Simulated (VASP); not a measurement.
A run of VASP 6.6.1 is set up as follows.

INCAR

```
SYSTEM = TaS2
ALGO     = Fast           ! electronic algorithm
EDIFF    = 1E-6           ! SCF threshold, eV
ENCUT    = 520            ! plane-wave cutoff, eV
GGA      = PE             ! functional
ISIF     = 2              ! what is computed and relaxed
ISMEAR   = -1             ! smearing method
LASPH    = .TRUE.         ! aspherical terms in the spheres
LCHARG   = .FALSE.        ! write CHGCAR
LMAXMIX  = 4              ! l up to which the mixer works
LREAL    = .FALSE.        ! projectors in reciprocal space
LWAVE    = .FALSE.        ! write WAVECAR
NELM     = 100            ! most SCF steps
PREC     = Accurate       ! precision mode
SIGMA    = 0.05           ! smearing width, eV
```

KPOINTS

```
k-points
0
G
  9 9 3
  0 0 0
```

The input POSCAR:

```
TaS2
1.0
    3.3385202152      0.0000000000      0.0000000000
   -1.6692601076      2.8912433174      0.0000000000
    0.0000000000      0.0000000000     12.5510734900
Ta S
2 4
Direct
    0.0000000000      0.0000000000      0.7500000000
    0.0000000000      0.0000000000      0.2500000000
    0.3333333333      0.6666666667      0.3734672200
    0.6666666667      0.3333333333      0.8734672200
    0.6666666667      0.3333333333      0.6265327800
    0.3333333333      0.6666666667      0.1265327800
```

File KPOINTS_OPT:

```
path GMKGALHA,LM,KH
20
line-mode
reciprocal
 0.0000000000  0.0000000000  0.0000000000  G
 0.5000000000  0.0000000000  0.0000000000  M

 0.5000000000  0.0000000000  0.0000000000  M
 0.3333333333  0.3333333333  0.0000000000  K

 0.3333333333  0.3333333333  0.0000000000  K
 0.0000000000  0.0000000000  0.0000000000  G

 0.0000000000  0.0000000000  0.0000000000  G
 0.0000000000  0.0000000000  0.5000000000  A

 0.0000000000  0.0000000000  0.5000000000  A
 0.5000000000  0.0000000000  0.5000000000  L

 0.5000000000  0.0000000000  0.5000000000  L
 0.3333333333  0.3333333333  0.5000000000  H

 0.3333333333  0.3333333333  0.5000000000  H
 0.0000000000  0.0000000000  0.5000000000  A

 0.5000000000  0.0000000000  0.5000000000  L
 0.5000000000  0.0000000000  0.0000000000  M

 0.3333333333  0.3333333333  0.0000000000  K
 0.3333333333  0.3333333333  0.5000000000  H
```

Potentials or basis: VASP PAW PBE potentials, release 64 (Ta_pv, S).

Run with:

```console
$ cat potpaw_PBE.64/Ta_pv/POTCAR potpaw_PBE.64/S/POTCAR > POTCAR
$ mpirun -np 1 vasp_std > vasp.out
```

Predict the band gap along the path.

none (metal or under the smearing width).

What does it give for the pressure?

1.4 GPa.

What does it give for the largest force?

0.201 eV/Å.

Levels at the corners of the path, in eV from the Fermi level:
```csv
point,band 19,band 20,band 21,band 22,band 23,band 24,band 25,band 26
Γ,-1.37,-1.35,-1.35,-0.46,0.73,1.61,3.18,3.22
M,-2.01,-1.40,-1.24,-1.07,-0.39,-0.14,3.58,3.61
M,-2.01,-1.40,-1.24,-1.07,-0.39,-0.14,3.60,3.62
K,-2.92,-2.55,-1.80,-1.80,0.68,0.68,2.30,2.33
K,-2.92,-2.55,-1.80,-1.80,0.68,0.68,2.30,2.33
Γ,-1.37,-1.35,-1.35,-0.46,0.73,1.61,3.18,3.20
Γ,-1.37,-1.35,-1.35,-0.46,0.73,1.61,3.18,3.19
A,-1.36,-1.36,-1.36,-1.36,1.32,1.32,3.22,3.23
A,-1.36,-1.36,-1.36,-1.36,1.32,1.32,3.22,3.23
L,-1.59,-1.59,-1.32,-1.32,-0.21,-0.21,3.59,3.59
L,-1.59,-1.59,-1.32,-1.32,-0.21,-0.21,3.59,3.60
H,-2.73,-2.73,-1.78,-1.78,0.70,0.70,2.32,2.32
H,-2.73,-2.73,-1.78,-1.78,0.70,0.70,2.32,2.32
A,-1.36,-1.36,-1.36,-1.36,1.32,1.32,3.22,3.23
L,-1.59,-1.59,-1.32,-1.32,-0.21,-0.21,3.59,3.62
M,-2.01,-1.40,-1.24,-1.07,-0.39,-0.14,3.58,3.62
K,-2.92,-2.55,-1.80,-1.80,0.68,0.68,2.30,2.33
H,-2.73,-2.73,-1.78,-1.78,0.70,0.70,2.32,2.32
```

Caveat: spin-orbit coupling is left out, which moves the levels of the heavy elements; this functional lacks dispersion, which binds the layers, so the pressure and a relaxed spacing across them are unreliable.

Run time: the PBE band structure behind this (6 atoms in its input) took 9.8 min of wall time on one MPI rank of AMD EPYC 7R13 (Zen 3). The host was shared with other jobs, which can slow a run.
